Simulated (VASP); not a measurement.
# CrCuO2 (R-3m) in VASP: single point with PBE

Aim: the single point of CrCuO2 with PBE.

All numbers are computed with VASP 6.6.1; they aren't measurements. Logs are shortened: lines on timing, memory, paths and dates and some standing lists are left out, and cuts for length are marked.

## 1. The cell of the first run

Symmetry: R-3m, No. 166, trigonal system. The conventional cell has a = 2.973 Å, b = 2.973 Å, c = 17.100 Å, α = 90.00°, β = 90.00°, γ = 120.00°. Within 2.6 Å of Cr (site symmetry -3m) lie 6 O at 1.99 Å. Cu (site symmetry -3m) has 2 O at 1.85 Å within 2.4 Å. Within 2.4 Å of O (site symmetry 3m) lie 1 Cu at 1.85 Å and 3 Cr at 1.99 Å.

## 2. Single point, PBE, collinear spin, ferromagnetic start

INCAR

```
PREC = Accurate
ENCUT = 600
EDIFF = 1E-6
ISMEAR = -1
SIGMA = 0.1
LREAL = F
LASPH = T
NELM = 200
ALGO = Normal
ISIF = 2
LWAVE = F
LCHARG = F
ISPIN = 2
MAGMOM = 3.9 0 0 0
LORBIT = 11
LMAXMIX = 4
GGA = PE
NBANDS = 30
GGA_COMPAT = F
```

KPOINTS

```
regular mesh
0
Gamma
  7 7 7
```

POSCAR

```
CrCuO2
1.0
    1.4867000000      0.8583500000      5.7000000000
   -1.4867000000      0.8583500000      5.7000000000
    0.0000000000     -1.7166900000      5.7000000000
Cr Cu O
1 1 2
Direct
    0.5000000000      0.5000000000      0.5000000000
    0.0000000000      0.0000000000      0.0000000000
    0.1079200000      0.1079200000      0.1079200000
    0.8920800000      0.8920800000      0.8920800000
```

Potentials or basis: VASP PAW PBE potentials, release 64 (Cr_pv, Cu, O).

Run with:

```console
> cat potpaw_PBE.64/Cr_pv/POTCAR potpaw_PBE.64/Cu/POTCAR potpaw_PBE.64/O/POTCAR > POTCAR
> mpirun -np 1 vasp_std > vasp.out
```

OUTCAR:

```text
PREC = Accurate
   ENCUT = 600
   EDIFF = 1E-6
   ISMEAR = -1
   LREAL = F
   LASPH = T
   NELM = 200
   ISIF = 2
   ISPIN = 2
   LORBIT = 11
   GGA = PE

 ion  position               nearest neighbor table
   1  0.500  0.500  0.500-   3 1.99   3 1.99   4 1.99   4 1.99   3 1.99   4 1.99
   2  0.000  0.000  0.000-   3 1.85   4 1.85
   3  0.108  0.108  0.108-   2 1.85   1 1.99   1 1.99   1 1.99
   4  0.892  0.892  0.892-   2 1.85   1 1.99   1 1.99   1 1.99

  LATTYP: Found a trigonal (rhomboedric) cell.
 ALAT       =     5.9529019488
 COS(alpha) =     0.8752560934

  Lattice vectors:

 A1 = (   1.4867000000,   0.8583500000,   5.7000000000)
 A2 = (  -1.4867000000,   0.8583500000,   5.7000000000)
 A3 = (   0.0000000000,  -1.7166900000,   5.7000000000)

Analysis of symmetry for initial positions (statically):
=====================================================================
 Subroutine PRICEL returns:
 Original cell was already a primitive cell.

 Routine SETGRP: Setting up the symmetry group for a
 trigonal (rhombohedral) supercell.

 Subroutine GETGRP returns: Found 12 space group operations
 (whereof 12 operations were pure point group operations)
 out of a pool of 12 trial point group operations.

The static configuration has the point symmetry D_3d.

Analysis of symmetry for dynamics (positions and initial velocities):
=====================================================================
 Subroutine PRICEL returns:
 Original cell was already a primitive cell.

 Routine SETGRP: Setting up the symmetry group for a
 trigonal (rhombohedral) supercell.

 Subroutine GETGRP returns: Found 12 space group operations
 (whereof 12 operations were pure point group operations)
 out of a pool of 12 trial point group operations.

The dynamic configuration has the point symmetry D_3d.

Analysis of structural, dynamic, and magnetic symmetry:
=====================================================================
 Subroutine PRICEL returns:
 Original cell was already a primitive cell.

 Routine SETGRP: Setting up the symmetry group for a
 trigonal (rhombohedral) supercell.

 Subroutine GETGRP returns: Found 12 space group operations
 (whereof 12 operations were pure point group operations)
 out of a pool of 12 trial point group operations.
[... 127 lines left out ...]
  Fermi-wavevector in a.u.,A,eV,Ry     =   1.520992  2.874257 31.475924  2.313415
  Thomas-Fermi vector in A             =   2.629767
   LORBIT       =     11    0 simple, 1 ext, 2 COOP (PROOUT), +10 PAW based schemes
   GGA     = PE    functional components
   LHFCALC =     F    Hartree Fock is set to
   AEXX    =    0.0000 exact exchange contribution
   IVDW    =     0    specifies the selected vdW correction
   LEPSILON=     F    determine dielectric tensor
   LRPA    =     F    only Hartree local field effects (RPA)
 spin polarized calculation
  energy-cutoff  :      600.00
  volume of cell :       43.64
 maximum number of plane-waves:      1473
   NGX = 23   NGY = 23   NGZ = 23

 number of electron      34.9999997 magnetization       2.9996523

 Free energy of the ion-electron system (eV)
  ---------------------------------------------------
  ext. energy  EPLUGINS =         0.00000000
  ---------------------------------------------------
  free energy    TOTEN  =       -28.88778020 eV

  energy without entropy =      -28.88722379  energy(sigma->0) =      -28.88750200

 E-fermi :   6.6713     XC(G=0): -11.5966

 val. band max:        6.0296040076   @ k =  -0.2857   0.4286   0.1429
 cond. band min:       7.1929908769   @ k =   0.4286   0.4286   0.1429
 fundamental gap:      1.1633868693
 Fermi energy:         6.6712663141

 spin component 1

 k-point     1 :       0.0000    0.0000    0.0000
  band No.  band energies     occupation
      1     -38.2940      1.00000
      2     -38.2305      1.00000
      3     -38.2305      1.00000
      4     -14.2472      1.00000
      5     -12.7384      1.00000
      6      -2.2186      1.00000
[... 757 lines left out ...]
     28      20.0179      0.00000
     29      20.3897      0.00000

 [... further k-points ...]

 spin component 2

 k-point     1 :       0.0000    0.0000    0.0000
  band No.  band energies     occupation
      1     -35.3416      1.00000
      2     -35.3416      1.00000
      3     -35.3391      1.00000
      4     -14.1541      1.00000
      5     -12.6904      1.00000
      6      -1.8685      1.00000
[... 757 lines left out ...]
     28      20.6458      0.00000
     29      21.0883      0.00000

 [... further k-points ...]

 [bands above 29 left out]

------------------------ aborting loop because EDIFF is reached ----------------------------------------

  FORCE on cell =-STRESS in cart. coord.  units (eV):
  Direction    XX          YY          ZZ          XY          YZ          ZX
  --------------------------------------------------------------------------------------
  -------------------------------------------------------------------------------------
  Total        1.2426599      1.2426600      1.3270749      0.0000000      0.0000008     -0.0000000
  in kB       45.6195186     45.6195209     48.7184930      0.0000000      0.0000285     -0.0000000
  external PRESSURE =      46.6525108 kB  Pullay stress =       0.0000000 kB

 VOLUME and BASIS-vectors are now :
 -----------------------------------------------------------------------------
  energy-cutoff  :      600.00
  volume of cell :       43.64
      direct lattice vectors                 reciprocal lattice vectors
     1.486700000  0.858350000  5.700000000     0.336315329  0.194171741  0.058479419
    -1.486700000  0.858350000  5.700000000    -0.336315329  0.194171741  0.058479419
     0.000000000 -1.716690000  5.700000000     0.000000000 -0.388343482  0.058479759

 POSITION                                       TOTAL-FORCE (eV/Angst)
 -----------------------------------------------------------------------------------
      0.00000      0.00000      8.55000         0.000000     -0.000000      0.000000
      0.00000      0.00000      0.00000         0.000000     -0.000000      0.000000
      0.00000      0.00000      1.84543         0.000000      0.000000      0.046347
      0.00000      0.00001     15.25457         0.000000     -0.000000     -0.046347
 -----------------------------------------------------------------------------------
    total drift:                                0.000000      0.000000     -0.000000

  FREE ENERGIE OF THE ION-ELECTRON SYSTEM (eV)
  ---------------------------------------------------
  free  energy   TOTEN  =       -28.8877802020 eV

  energy  without entropy=      -28.8872237913  energy(sigma->0) =      -28.88750200

 total charge

# of ion       s       p       d       tot
------------------------------------------
    1        0.296   6.346   4.103  10.745
    2        0.430   0.317   9.217   9.964
    3        1.550   3.504   0.000   5.054
    4        1.550   3.504   0.000   5.054
--------------------------------------------------
tot          3.826  13.672  13.320  30.818

 magnetization (x)

# of ion       s       p       d       tot
------------------------------------------
    1        0.029   0.027   2.771   2.827
    2        0.019   0.009   0.004   0.032
    3       -0.001  -0.000   0.000  -0.001
    4       -0.001  -0.000   0.000  -0.001
--------------------------------------------------
tot          0.046   0.036   2.774   2.857
```

Run time: 8.6 min. Hardware: 1 thread of Intel Xeon Platinum 8488C (Sapphire Rapids), shared host; peak memory 0.48 GiB.

What came out:

```
Free energy                                           : -28.8878 eV
Pressure                                              : 4.7 GPa
Largest force                                         : 0.046 eV/Å
Band gap on the k mesh                                : 1.16 eV (least direct gap 1.29 eV)
Net moment                                            : 3.00 μB per cell
Site moments                                          : Cr +2.83; Cu +0.03; O -0.00 μB
Valence electrons inside the program's atomic spheres : Cr 10.74; Cu 9.96; O 5.05
```

Forces in eV/Å, atoms in the order of the input:
```
Cr   0.000  0.000  0.000
Cu   0.000  0.000  0.000
O    0.000  0.000  0.046
O    0.000  0.000 -0.046
```

Stress tensor (GPa, compression positive):
```
4.56 0.00 0.00
0.00 4.56 0.00
0.00 0.00 4.87
```

Levels at points of the mesh, in eV from the valence-band top:
Spin up:
```csv
k point,band 15,band 16,band 17,band 18,band 19,band 20,band 21,band 22,band 23,band 24
"(0.00, 0.00, 0.00)",-1.89,-1.89,-1.13,-1.13,-0.77,2.17,2.95,2.95,5.49,6.62
```
Spin down:
```tsv
k point	band 13	band 14	band 15	band 16	band 17	band 18	band 19	band 20
(0.00, 0.00, 0.00)	-2.13	-2.13	-1.74	-1.74	1.41	1.89	1.89	3.20
```

Caveat: the cell stands under pressure; an empty level that is flat over the whole mesh marks a ghost state of the potentials, not a band; an odd mesh through Γ misses points on the zone boundary, where band edges can lie; only a ferromagnetic start was run, and an antiferromagnetic order may lie lower in energy.
